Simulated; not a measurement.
A crystal relaxed with r2SCAN has space group R3c:H (No. 161) and a = 5.372 Å, c = 13.357 Å.

| atom | site | x | y | z |
| --- | --- | --- | --- | --- |
| Al | 6a | 0.6667 | 0.3333 | 0.0549 |
| Xx | 6a | 0.6667 | 0.3333 | 0.3308 |
| O | 18b | 0.8760 | 0.6778 | 0.1258 |

r2SCAN gives an indirect gap of 3.45 eV, from k = (0.104, 0.406, 0.406) to F; the least direct gap is 3.53 eV at F. The HSE06 gap is direct at F: 4.14 eV. With PBE0 the gap is 4.83 eV and direct, at F. Meshes: r2SCAN 6×6×6, HSE06 4×4×4, PBE0 4×4×4.

Task: Which element is Xx?
A. As
B. N
C. P
D. Bi

Result: D. Xx is Bi: AlBiO3 (R3c) from a database structure. Al is surrounded by 6 O at 1.87–1.98 Å; Bi is surrounded by 6 O at 2.29–2.54 Å; O is surrounded by 2 Al at 1.87–1.98 Å and 2 Bi at 2.29–2.54 Å.

The values are computed, spin-unpolarised, and not measurements.

Spin-orbit coupling is left out; in compounds of Pb, Bi, Tl or Hg it can lower a gap by up to about 1 eV, split its edges or invert the bands.

Where an edge lies off the special points, it is a point of the mesh or the k point where a search put PBE's edge or least direct gap, reused for the other functionals, whose own edges may lie a little apart.

Coordinates of k points refer to the reciprocal vectors of the primitive cell of the runs.

The meshes of the hybrids are coarse, so their gaps aren't converged to the digits shown.

Wall time of the runs with 10 atoms in the input: PBE band structure, 17 s; r2SCAN single point, 25 s; PBE relaxation, 84 s; r2SCAN relaxation, 2.5 min; PBE0 single point, 5.4 min; HSE06 single point, 6.3 min. They ran on 4 threads of Intel Xeon at 2.5 GHz (Skylake/Cascade Lake). This isn't a like-for-like benchmark. The hosts were shared, and the program was a development build.
